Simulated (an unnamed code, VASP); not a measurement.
# Cross-check of ZnO (zincite) between VASP and the unnamed code

Aim: how closely do two programs agree when they are given the same cell, functional and k mesh? The cell is taken from a series of runs on this material, whose earlier steps may have relaxed, scaled, displaced or heated it; both programs get it as it stands.

Main program and level: unnamed code; plane waves, with VASP 6.6.1 beside it; LDA and PBEsol.

**1. The starting structure**

It takes space group P6_3mc (No. 186, hexagonal). Conventional cell: a = 3.249 Å, b = 3.249 Å, c = 5.206 Å, α = 90.00°, β = 90.00°, γ = 120.00°. Zn has 4 O at 1.98 Å nearest. O has 4 Zn at 1.98 Å nearest. Farther neighbours and most contacts between anions are not listed.

Coordinates:

```xyz
4
Lattice="3.2493 0.0000 0.0000 -1.6247 2.8140 0.0000 0.0000 0.0000 5.2057" Properties=species:S:1:pos:R:3 pbc="T T T"
Zn    0.0000    1.8760    2.5976
Zn    1.6247    0.9380    5.2004
O     1.6247    0.9380    1.9783
O     0.0000    1.8760    4.5812
```

**2. VASP: single point, LDA**

With cell and atoms fixed, the geometry can't cause a difference; cores, projectors, grids and the points listed under the comparison can.

Lines of VASP's logs that name or quote its potential files are left out.

Input file INCAR:

```
SYSTEM = ZnO
PREC = Accurate
ENCUT = 520
EDIFF = 1E-06
NELM = 120
ISMEAR = 0
SIGMA = 0.01
LREAL = .FALSE.
ALGO = Normal
GGA = PW92
NBANDS = 24
LORBIT = 11
LWAVE = .FALSE.
LCHARG = .FALSE.
ISIF = 2
LASPH = .TRUE.
GGA_COMPAT = .FALSE.
EFERMI = MIDGAP
KPAR = 2
```

Input file POSCAR:

```
ZnO
1.0
    3.2493078425      0.0000000000      0.0000000000
   -1.6246539213      2.8139831363      0.0000000000
    0.0000000000      0.0000000000      5.2057090000
Zn O
2 2
Direct
    0.3333333334      0.6666666668      0.4989844651
    0.6666666668      0.3333333334      0.9989844651
    0.6666666668      0.3333333334      0.3800255349
    0.3333333334      0.6666666668      0.8800255349
```

Input file KPOINTS:

```
Automatic mesh
0
Gamma
9 9 6
0 0 0
```

PAW data sets: Zn and O (LDA family, release 64).

Run with:

```bash
$ mpirun -np 2 vasp_std
```

Numbers of over 12 decimals in the logs are rounded to 6 here.

The log of the run:

```text
[banner, memory and clock lines left out]
running    2 mpi-ranks, on    1 nodes
 distrk:  each k-point on    1 cores,    2 groups
 distr:  one band on    1 cores,    1 groups

 POSCAR found type information on POSCAR ZnO
 POSCAR found :  2 types and       4 ions
|                                                                             |
|               ----> ADVICE to this user running VASP <----                  |
|                                                                             |
|     You enforced a specific xc type in the INCAR file but a different       |
|     [... a line on the potential file left out ...]
|     I HOPE YOU KNOW WHAT YOU ARE DOING!                                     |
|                                                                             |

 LDA part: xc-table for (Slater(with rela. corr.)+PW92), standard interpolation
 POSCAR, INCAR and KPOINTS ok, starting setup
 FFT: planning ... GRIDC
 FFT: planning ... GRID_SOFT
 FFT: planning ... GRID
 WAVECAR not read
 entering main loop
       N       E                     dE             d eps       ncg     rms          rms(c)
DAV:   1     0.279000273097E+03    0.27900E+03   -0.18526E+04  2328   0.219E+03
DAV:   2     0.341032464739E+01   -0.27559E+03   -0.26130E+03  2512   0.421E+02
DAV:   3    -0.237739540033E+02   -0.27184E+02   -0.26973E+02  2632   0.140E+02
DAV:   4    -0.242049716060E+02   -0.43102E+00   -0.43076E+00  2616   0.187E+01
DAV:   5    -0.242076693214E+02   -0.26977E-02   -0.26977E-02  2664   0.141E+00    0.145E+01
DAV:   6    -0.210677332482E+02    0.31399E+01   -0.85163E+00  4008   0.669E+01    0.915E+00
DAV:   7    -0.211965281608E+02   -0.12879E+00   -0.25046E+00  2440   0.178E+01    0.540E+00
DAV:   8    -0.211860088176E+02    0.10519E-01   -0.69451E-01  3096   0.753E+00    0.170E+00
DAV:   9    -0.211312147390E+02    0.54794E-01   -0.12888E-01  3456   0.702E+00    0.348E-01
DAV:  10    -0.211334711884E+02   -0.22564E-02   -0.41332E-02  2352   0.147E+00    0.933E-02
DAV:  11    -0.211334121302E+02    0.59058E-04   -0.62923E-04  3128   0.368E-01    0.232E-02
DAV:  12    -0.211334072873E+02    0.48429E-05   -0.82286E-05  2696   0.290E-01    0.734E-03
DAV:  13    -0.211334097376E+02   -0.24503E-05   -0.11032E-05  3488   0.655E-02    0.116E-02
DAV:  14    -0.211334079168E+02    0.18208E-05   -0.45129E-06  2392   0.189E-02    0.323E-03
DAV:  15    -0.211334078549E+02    0.61919E-07   -0.28326E-07  1320   0.601E-03
   1 F= -.21133408E+02 E0= -.21133408E+02  d E =0.000000E+00
```

From OUTCAR (step 2):

```text
ion  position               nearest neighbor table
   1  0.333  0.667  0.499-   3 1.98   3 1.98   3 1.98   4 1.98
   2  0.667  0.333  0.999-   4 1.98   4 1.98   4 1.98   3 1.98
   3  0.667  0.333  0.380-   1 1.98   1 1.98   1 1.98   2 1.98
   4  0.333  0.667  0.880-   2 1.98   2 1.98   2 1.98   1 1.98

  LATTYP: Found a hexagonal cell.
 ALAT       =     3.2493078425
 C/A-ratio  =     1.6020978166

 Subroutine GETGRP returns: Found 12 space group operations
 (whereof  6 operations were pure point group operations)

The static configuration has the point symmetry C_3v.
 The point group associated with its full space group is C_6v.

 Found     48 irreducible k-points:

   k-points           NKPTS =     48   k-points in BZ     NKDIM =     48   number of bands    NBANDS=     24

   dimension x,y,z NGX =    24 NGY =   24 NGZ =   40
   dimension x,y,z NGXF=    48 NGYF=   48 NGZF=   80

   ENCUT  =  520.0 eV  38.22 Ry    6.18 a.u.   6.04  6.04  9.68*2*pi/ulx,y,z

   NELECT =      36.0000    total number of electrons

 k-points in reciprocal lattice and weights: Automatic mesh
   0.00000000  0.00000000  0.00000000       0.002
   0.11111111  0.00000000  0.00000000       0.012
   0.22222222  0.00000000  0.00000000       0.012
   0.33333333 -0.00000000  0.00000000       0.012
   0.44444444  0.00000000  0.00000000       0.012
   0.11111111  0.11111111  0.00000000       0.012
   0.22222222  0.11111111  0.00000000       0.025
   0.33333333  0.11111111  0.00000000       0.025
   0.44444444  0.11111111  0.00000000       0.012
[...]
0.33333333  0.22222222  0.50000000       0.025
   0.33333333  0.33333333  0.50000000       0.004

 average (electrostatic) potential at core
       1 -37.0754       2 -37.0754       3 -74.3280       4 -74.3280

 E-fermi :   1.2509

 k-point     1 :       0.0000    0.0000    0.0000
  band No.  band energies     occupation
    ...
     14       0.0744      2.00000
     15       0.0744      2.00000
     16       0.7926      2.00000
     17       0.8773      2.00000
     18       0.8773      2.00000
     19       1.6244      0.00000
     20       5.9550      0.00000
     21       8.9962      0.00000
     22      13.5194      0.00000
     23      13.5194      0.00000
    ...

 k-point     2 :       0.1111    0.0000    0.0000
  band No.  band energies     occupation
    ...
     14      -0.3795      2.00000
     15      -0.0936      2.00000
     16       0.1682      2.00000
     17       0.7099      2.00000
     18       0.7870      2.00000
     19       2.4900      0.00000
     20       6.4608      0.00000
     21       8.9850      0.00000
     22      12.3510      0.00000
     23      13.6449      0.00000
    ...

 k-point     3 :       0.2222    0.0000    0.0000
  band No.  band energies     occupation
    ...
     14      -1.3911      2.00000
     15      -0.6635      2.00000
     16      -0.5170      2.00000
     17       0.4550      2.00000
     18       0.5461      2.00000
     19       3.7531      0.00000
     20       7.5243      0.00000
     21       8.9253      0.00000
     22      10.6792      0.00000
     23      12.5864      0.00000
    ...

  Total       -1.9402944     -1.9402944     -1.6574757      0.0000000     -0.0000000      0.0000000
  in kB      -65.3109475    -65.3109475    -55.7911747      0.0000000     -0.0000000      0.0000000
  external PRESSURE =     -62.1376899 kB  Pullay stress =       0.0000000 kB

  energy-cutoff  :      520.00
  volume of cell :       47.60
      direct lattice vectors                 reciprocal lattice vectors
     3.249307842  0.000000000  0.000000000     0.307757851  0.177684078  0.000000000
    -1.624653921  2.813983136  0.000000000     0.000000000  0.355368157  0.000000000
     0.000000000  0.000000000  5.205709000     0.000000000  0.000000000  0.192096792

 POSITION                                       TOTAL-FORCE (eV/Angst)
 -----------------------------------------------------------------------------------
     -0.00000      1.87599      2.59757        -0.000000     -0.000000      0.010581
      1.62465      0.93799      5.20042        -0.000000      0.000000      0.010581
      1.62465      0.93799      1.97830         0.000000     -0.000000     -0.010581
     -0.00000      1.87599      4.58116        -0.000000      0.000000     -0.010581
 -----------------------------------------------------------------------------------
    total drift:                               -0.000000     -0.000001     -0.002358

  FREE ENERGIE OF THE ION-ELECTRON SYSTEM (eV)
  ---------------------------------------------------
  free  energy   TOTEN  =       -21.1334078549 eV

  energy  without entropy=      -21.1334078549  energy(sigma->0) =      -21.13340785

 total charge
# of ion       s       p       d       tot
------------------------------------------
    1        0.467   0.499   9.901  10.867
    2        0.467   0.499   9.901  10.867
    3        1.537   3.435   0.000   4.972
    4        1.537   3.435   0.000   4.972
--------------------------------------------------
tot          4.008   7.868  19.803  31.678

[... 3 further parts left out ...]
```

The run ends at a pressure of -6.21 GPa, with forces up to 0.011 eV/Å.

**3. The unnamed code: single point, LDA**

The unnamed code runs on its default PAW (the set named soft_2) files.

The same cell, functional (in two slightly different forms), mesh and smearing now go to the unnamed code, which takes its cutoff from its data sets.

Input file input.yaml:

```yaml
crystal:
  lattice:
    - [3.2493078425, 0.0, 0.0]
    - [-1.6246539213, 2.8139831363, 0.0]
    - [0.0, 0.0, 5.205709]
  atoms:
    - { symbol: Zn, position: [0.3333333333, 0.6666666667, 0.4989844651] }
    - { symbol: Zn, position: [0.6666666667, 0.3333333333, -0.0010155349] }
    - { symbol: O, position: [0.6666666667, 0.3333333333, 0.3800255349] }
    - { symbol: O, position: [0.3333333333, 0.6666666667, 0.8800255349] }
kpoints:
  mp_grid: { grid: [9, 9, 6] }
hamiltonian:
  xc: lda
scf:
  occupations: { method: gaussian, width: 0.01 }
  n_extra_bands: 10
output:
  eigenvalues: true
  eigenstates:
    kpoints:
      - [0.0, 0.0, 0.0]
      - [0.004137147, -0.002068574, 0.0]
      - [0.0, 0.003582875, 0.0]
      - [0.0, 0.0, 0.006628115]
      - [0.002925405, 0.001070772, 0.0]
      - [0.002925405, -0.003996177, 0.0]
      - [0.002925405, -0.001462702, 0.004686785]
      - [0.002925405, -0.001462702, -0.004686785]
      - [0.0, 0.002533475, 0.004686785]
      - [0.0, 0.002533475, -0.004686785]
      - [0.002388583, 0.000874282, 0.003826744]
      - [0.002388583, 0.000874282, -0.003826744]
      - [0.002388583, -0.003262865, 0.003826744]
      - [-0.002388583, 0.003262865, 0.003826744]
      - [-0.004137147, 0.002068574, 0.0]
      - [0.0, -0.003582875, 0.0]
      - [0.0, 0.0, -0.006628115]
      - [-0.002925405, -0.001070772, 0.0]
      - [-0.002925405, 0.003996177, 0.0]
      - [-0.002925405, 0.001462702, -0.004686785]
      - [-0.002925405, 0.001462702, 0.004686785]
      - [0.0, -0.002533475, -0.004686785]
      - [0.0, -0.002533475, 0.004686785]
      - [-0.002388583, -0.000874282, -0.003826744]
      - [-0.002388583, -0.000874282, 0.003826744]
      - [-0.002388583, 0.003262865, -0.003826744]
      - [0.002388583, -0.003262865, -0.003826744]
      - [0.015514302, -0.007757151, 0.0]
      - [0.0, 0.01343578, 0.0]
      - [0.0, 0.0, 0.02485543]
      - [0.010970268, 0.004015397, 0.0]
      - [0.010970268, -0.014985665, 0.0]
      - [0.010970268, -0.005485134, 0.017575443]
      - [0.010970268, -0.005485134, -0.017575443]
      - [0.0, 0.009500531, 0.017575443]
      - [0.0, 0.009500531, -0.017575443]
      - [0.008957187, 0.003278558, 0.014350289]
      - [0.008957187, 0.003278558, -0.014350289]
      - [0.008957187, -0.012235744, 0.014350289]
      - [-0.008957187, 0.012235744, 0.014350289]
      - [-0.015514302, 0.007757151, 0.0]
      - [0.0, -0.01343578, 0.0]
      - [0.0, 0.0, -0.02485543]
      - [-0.010970268, -0.004015397, 0.0]
      - [-0.010970268, 0.014985665, 0.0]
      - [-0.010970268, 0.005485134, -0.017575443]
      - [-0.010970268, 0.005485134, 0.017575443]
      - [0.0, -0.009500531, -0.017575443]
      - [0.0, -0.009500531, 0.017575443]
      - [-0.008957187, -0.003278558, -0.014350289]
      - [-0.008957187, -0.003278558, 0.014350289]
      - [-0.008957187, 0.012235744, -0.014350289]
      - [0.008957187, -0.012235744, -0.014350289]
      - [0.0, 0.0, 0.0]
      - [0.004137147, -0.002068574, 0.0]
      - [0.0, 0.003582875, 0.0]
      - [0.0, 0.0, 0.006628115]
      - [0.002925405, 0.001070772, 0.0]
      - [0.002925405, -0.003996177, 0.0]
      - [0.002925405, -0.001462702, 0.004686785]
      - [0.002925405, -0.001462702, -0.004686785]
      - [0.0, 0.002533475, 0.004686785]
      - [0.0, 0.002533475, -0.004686785]
      - [0.002388583, 0.000874282, 0.003826744]
      - [0.002388583, 0.000874282, -0.003826744]
      - [0.002388583, -0.003262865, 0.003826744]
      - [-0.002388583, 0.003262865, 0.003826744]
      - [-0.004137147, 0.002068574, 0.0]
      - [0.0, -0.003582875, 0.0]
      - [0.0, 0.0, -0.006628115]
      - [-0.002925405, -0.001070772, 0.0]
      - [-0.002925405, 0.003996177, 0.0]
      - [-0.002925405, 0.001462702, -0.004686785]
      - [-0.002925405, 0.001462702, 0.004686785]
      - [0.0, -0.002533475, -0.004686785]
      - [0.0, -0.002533475, 0.004686785]
      - [-0.002388583, -0.000874282, -0.003826744]
      - [-0.002388583, -0.000874282, 0.003826744]
      - [-0.002388583, 0.003262865, -0.003826744]
      - [0.002388583, -0.003262865, -0.003826744]
      - [0.015514302, -0.007757151, 0.0]
      - [0.0, 0.01343578, 0.0]
      - [0.0, 0.0, 0.02485543]
      - [0.010970268, 0.004015397, 0.0]
      - [0.010970268, -0.014985665, 0.0]
      - [0.010970268, -0.005485134, 0.017575443]
      - [0.010970268, -0.005485134, -0.017575443]
      - [0.0, 0.009500531, 0.017575443]
      - [0.0, 0.009500531, -0.017575443]
      - [0.008957187, 0.003278558, 0.014350289]
      - [0.008957187, 0.003278558, -0.014350289]
      - [0.008957187, -0.012235744, 0.014350289]
      - [-0.008957187, 0.012235744, 0.014350289]
      - [-0.015514302, 0.007757151, 0.0]
      - [0.0, -0.01343578, 0.0]
      - [0.0, 0.0, -0.02485543]
      - [-0.010970268, -0.004015397, 0.0]
      - [-0.010970268, 0.014985665, 0.0]
      - [-0.010970268, 0.005485134, -0.017575443]
      - [-0.010970268, 0.005485134, 0.017575443]
      - [0.0, -0.009500531, -0.017575443]
      - [0.0, -0.009500531, 0.017575443]
      - [-0.008957187, -0.003278558, -0.014350289]
      - [-0.008957187, -0.003278558, 0.014350289]
      - [-0.008957187, 0.012235744, -0.014350289]
      - [0.008957187, -0.012235744, -0.014350289]
checkpoint:
  read: start.run
  write: ck
  compress: false
  write_wavefunctions: false
  write_every: 100000
```

Run with:

```bash
$ dft run input.yaml --threads 4 --pin off --max-ram 9216MiB --backend cpu --events-out ev --progress --plain --runs-dir out
```

The log of the run:

```text
scf.n_extra_bands = 10 over 18 filled bands (N_el = 36.0): the run solves 28 bands
Engine: dft, aarch64-unknown-linux-gnu
Pseudopotentials: kind: paw
Pseudopotential: Zn, paw, valence charge 12, recommended cutoff 420 eV (normal), Zn.paw
Pseudopotential: O, paw, valence charge 6, recommended cutoff 420 eV (normal), O.paw
Functional definition: SPW92
  exchange = slater_x
  correlation = pw_c
Crystal: 4 atoms, lattice volume = 47.598 Å³
Basis set: ecut = 420 eV, 941 PW (Γ)
Bands: 28, of which v1, the nominal top of the filled ones, is band 18 counted from 1 (17 counted from 0)
Symmetry: 12 space group operations
Space group: P63mc (ITA 186), of the structure as read, at distance tolerance 3.6e-5 Å
k-points: 48 of 486 (time reversal used)
Non-local potential: Zn, projectors of the file, l = 0: 2, l = 1: 2, l = 2: 3, l = 3: 1
Non-local potential: O, projectors of the file, l = 0: 2, l = 1: 2, l = 2: 1
PAW form: soft (Blöchl's): semilocal exchange-correlation on the pseudo side does not see the compensation charge
PAW frozen core: Zn, regenerated for the run's functional, and the local potential with it (the file was generated under x = pbe(κ = 0.804, μ = 0.219515), c = pbe(β = 0.066725))
PAW frozen core: O, regenerated for the run's functional, and the local potential with it (the file was generated under x = pbe(κ = 0.804, μ = 0.219515), c = pbe(β = 0.066725))
PAW one-centre angular grid: Zn, 590 points (default); XC on 64 Gauss nodes
PAW one-centre angular grid: O, 110 points (default); XC on 64 Gauss nodes
Initial density: read from a saved state, or passed on in memory by an earlier SCF of this step, an earlier step, the calling program or the single point that the run made first
Stability of the state it starts from, as read at its close in the unpolarized treatment: not read negative (Ritz values of 1 − χ₀K, real part plus size of imaginary part, from 0.90 to 1.1, by its mixing steps under the symmetry group of the SCF that read it)
Initial wavefunctions: pseudopotential atomic-orbital guess
Functional: x = slater, c = lda
iter 1 solved again at ethr=9.06e-8 eV; its pass at ethr=3.10e-3 eV (dr2=3.26e-5 eV) is discarded
SCF iter   1: F=—  HF=-7603.886187 eV  |F-HF|=—  |Δ(HF+E_count)|=         —  Δρ=1.06e-5  dr2=6.24e-8  ethr=9.06e-8  ⟨swp⟩=3.0  Hψ=9997  notcnv=0
preconditioner: auto → Resta (q_TF=auto, 2.604 Å⁻¹)  ε∞=4.8  [insulator: Δε(μ)=0.735 eV  Ē_g=16.553 eV  σ=0.010 eV  W_gap=1.00  n_scr=22 (ndim 8)  ℏωp=32.3 eV  f_vac=0.032  D(μ)=0.00/eV (n_scr^D=0)  ε∞_Penn≈4.8]
SCF iter   2: F=-7603.886187 eV  HF=-7603.886187 eV  |F-HF|=4.65e-9  |Δ(HF+E_count)|=   1.07e-9  Δρ=5.81e-6  dr2=2.26e-8  ethr=1.73e-10  ⟨swp⟩=3.8  Hψ=3598  notcnv=0
SCF 1 converged in 2 iterations: F = -7603.886187 eV  dr2 = 2.26e-8
  greatest PAW one-centre occupation: 0.987 electrons in one spin orbital (limit 2), on the Zn atom at site 0 (counted from 0), in its partial waves of l = 2
NSCF: frozen V_eff on 106 k-points
SCF converged after 2 iterations
Free energy (F): -7603.886187 eV
Harris-Foulkes:  -7603.886187 eV  (|F-HF|=4.65e-9)
Internal energy: -7603.886187 eV  (E = F + TS)
E sigma→0 (E₀):  -7603.886187 eV
Fermi energy:    7.137554 eV
--- Per-component energies (eV) ---
  E_band       = 48.694804
  E_kinetic    = 609.292522
  E_local      = -4008.023769  (includes V_loc(G=0)·N_el)
  E_nonlocal   = 1343.916744
  E_hartree    = 1638.567374
  E_xc         = -413.438457
  E_vxc        = -290.328483  (∫ρ·V_xc dr)
  E_paw        = -3814.885894  (= ΣΔE_a)
  E_vpaw       = -883.306094  (= ΣTr[D̂ρ^β])
  E_aug_tail   = 0.004342  (compensation charges beyond the density's cutoff)
  E_ewald      = -2962.627175
  E_core_change = 3.308126  (= ΣΔE_core)
  E_smearing   = -0.000000  (= −TS)
  E_closure    = -0.000000  (closes the sum)
  Σ components = -7603.886187   (vs F -7603.886187, Δ=0.00e0)
--- Band table (eV; the first three rows and the last of 48) ---
  k-point 0: bands = [... 14 lower, 5.9684, 6.6834, 6.7702, 6.7702, 7.5048, 11.8403, 14.8794, 19.4289, ... 6 higher]
  k-point 1: bands = [... 14 lower, 6.0230, 6.1151, 6.7169, 6.7169, 8.1596, 11.6222, 15.0739, 19.4330, ... 6 higher]
  k-point 2: bands = [... 14 lower, 6.1721, 6.1721, 6.5733, 6.5733, 9.1558, 11.0212, 15.6668, 18.1020, ... 6 higher]
  k-point 47: bands = [... 14 lower, 4.0239, 4.0239, 5.5398, 5.5398, 14.6430, 14.6430, 14.6447, 14.6447, ... 6 higher]
```

Run time: 4 s. Hardware: 4 threads of Arm Neoverse V2, shared host; peak memory 0.36 GiB.

**4. Differences**

Known differences besides the potentials themselves: the cutoff is 420 eV in the unnamed code and 520 eV in VASP; VASP's log shows a relativistic correction to its local exchange, the unnamed code's none. Total energies have different zeros and are not compared.

Both answers:

```
              quantity  unnamed  VASP  difference
gap on the k mesh (eV)   0.735  0.747      -0.013
```

A gap on the mesh is an upper bound, since the band edges may lie between its points.

[end of part 1 of 2]

[Lines on the potential files, build, host, timing and source positions are cut from VASP's logs without a mark.]

[Logs are printed without paths, hosts, clocks, repeated set-up lines and the standing remarks that a program may print on its own settings, such as how far it seeks lower states.]

[Hosts, paths, dates, database ids (printed as entryN), source tags and the programs' standing remarks are cut or masked in the printed files.]

[VASP runs that did not converge can be left out without a line of their own.]
